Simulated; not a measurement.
Fe (Fmmm): the volume from the results

```xyz
2
Lattice="1.7001 -1.7262 0.0000 1.7001 1.7262 0.0000 0.0000 0.0000 3.7097" Properties=species:S:1:pos:R:3 pbc="T T T"
Fe    1.7001    0.0000    1.8549
Fe    0.0000    0.0000    0.0000
```

The reference geometry is a structure from the Materials Project; nothing is relaxed.

Settings: LDA, 13×13×9 k mesh, Fermi–Dirac smearing of 0.08 eV. PAW means the program on its default frozen-core files. Site moments are integrated in spheres about the atoms. Start moments (μB): Fe1 -3, Fe2 3.

The cell is scaled evenly, and every run starts from the same moments. Some of the runs:

```csv
V/V₀,cell moment (μB),largest site moment (μB),F − F(V₀) (meV/atom),pressure (GPa)
0.94,0.00,1.14,-69,-10.7
1,0.00,1.39,0,-22.3
1.06,0.00,1.61,107,-29.7
```

Q: Another run of the series gave cell moment (μB) = 0.00, largest site moment (μB) = 1.82, F − F(V₀) (meV/atom) = 238, pressure (GPa) = -34.1. At which V/V₀ was it made?
A. 1.12
B. 0.82
C. 0.88
D. 0.7
E. 0.76

A: A. V/V₀ = 1.12.

Q: Another run of the series gave cell moment (μB) = 0.00, largest site moment (μB) = 0.00, F − F(V₀) (meV/atom) = 190, pressure (GPa) = 72.9. At which V/V₀ was it made?
A. 0.82
B. 1.12
C. 0.88
D. 0.7
E. 0.76

A: E. V/V₀ = 0.76.

The whole series:

```json
{"V/V₀": "0.7", "cell moment (μB)": "0.00", "largest site moment (μB)": "0.00", "F − F(V₀) (meV/atom)": "605", "pressure (GPa)": "134.7"}
{"V/V₀": "0.76", "cell moment (μB)": "0.00", "largest site moment (μB)": "0.00", "F − F(V₀) (meV/atom)": "190", "pressure (GPa)": "72.9"}
{"V/V₀": "0.82", "cell moment (μB)": "0.00", "largest site moment (μB)": "0.00", "F − F(V₀) (meV/atom)": "-16", "pressure (GPa)": "30.8"}
{"V/V₀": "0.88", "cell moment (μB)": "0.00", "largest site moment (μB)": "0.73", "F − F(V₀) (meV/atom)": "-81", "pressure (GPa)": "5.4"}
{"V/V₀": "0.94", "cell moment (μB)": "0.00", "largest site moment (μB)": "1.14", "F − F(V₀) (meV/atom)": "-69", "pressure (GPa)": "-10.7"}
{"V/V₀": "1", "cell moment (μB)": "0.00", "largest site moment (μB)": "1.39", "F − F(V₀) (meV/atom)": "0", "pressure (GPa)": "-22.3"}
{"V/V₀": "1.06", "cell moment (μB)": "0.00", "largest site moment (μB)": "1.61", "F − F(V₀) (meV/atom)": "107", "pressure (GPa)": "-29.7"}
{"V/V₀": "1.12", "cell moment (μB)": "0.00", "largest site moment (μB)": "1.82", "F − F(V₀) (meV/atom)": "238", "pressure (GPa)": "-34.1"}
```

The PAW files were made with PBE; the program remakes their cores once for the run's functional and then keeps them frozen. Under strong compression frozen cores are worth checking against an all-electron run. None of this fixes the real material's magnetic order: only patterns that fit the cell were computed, at zero temperature, with a functional that can overstate moments.

Cost: 8 timed runs behind this (inputs of 2 atoms) took 17 to 59 s of wall time each (median 29 s), on one thread of Arm Neoverse V1. Launch command: `dft run input.yaml --threads 1 --pin off --max-ram 3072MiB --backend cpu --events-out ev --progress --plain --runs-dir out`. The hosts were shared, so the times are rough. The program was a development build.
